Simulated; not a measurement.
Write the native input for the program that does the following.

```yaml
Task: relaxation of cell and atoms
Functional: BLYP
Potentials_or_basis: all-electron LAPW, scalar-relativistic
Basis_error_allowed: 0.001 eV/atom
k_mesh: 10 × 10 × 10
Occupations: fermi-dirac, width 0.05 eV
Spin: no spin polarisation
```

Crystal: NbC (Niobocarbide).

```
Nb C
1.0
     0.00000    2.23455    2.23455
     2.23455    0.00000    2.23455
     2.23455    2.23455    0.00000
Nb C
1 1
Direct
  0.00000 0.00000 0.00000
  0.50000 0.50000 0.50000
```

One way to write it, as run:

input.yaml

```yaml
crystal:
  lattice:
    - [0.0, 2.23455, 2.23455]
    - [2.23455, 0.0, 2.23455]
    - [2.23455, 2.23455, 0.0]
  atoms:
    - { symbol: Nb, position: [0.0, 0.0, 0.0] }
    - { symbol: C, position: [0.5, 0.5, 0.5] }
kpoints:
  mp_grid: { grid: [10, 10, 10] }
scf:
  occupations: { method: fermi_dirac, width: 0.05 }
hamiltonian:
  xc: blyp
  pseudopotentials: { kind: all_electron, lapw: { basis_error: 0.001 } }
output:
  forces: true
  stress: true
relax:
  f_tol: 0.005
  max_steps: 60
  cell: {}
```

Potentials or basis: all-electron LAPW, scalar-relativistic.

Command:

```bash
$ dft run input.yaml --threads 1 --pin off --max-ram 3072MiB --backend cpu --events-out ev --progress --plain --runs-dir out
```

It gave:

- Relaxed volume: 11.68 Å³/atom
- Relaxed cell: a = 3.209 Å, b = 3.209 Å, c = 3.209 Å, α = 60.00°, β = 60.00°, γ = 60.00°
- Space group after relaxing (to 0.05 Å): Fm-3m (No. 225)
- Energy gained by relaxing: 21.8 meV/atom
- Ionic steps: 5
- Pressure after relaxing: 0.0 GPa

Run time: 27 s on 1 thread of Arm Neoverse V1, on a shared host, peak memory 0.3 GiB.
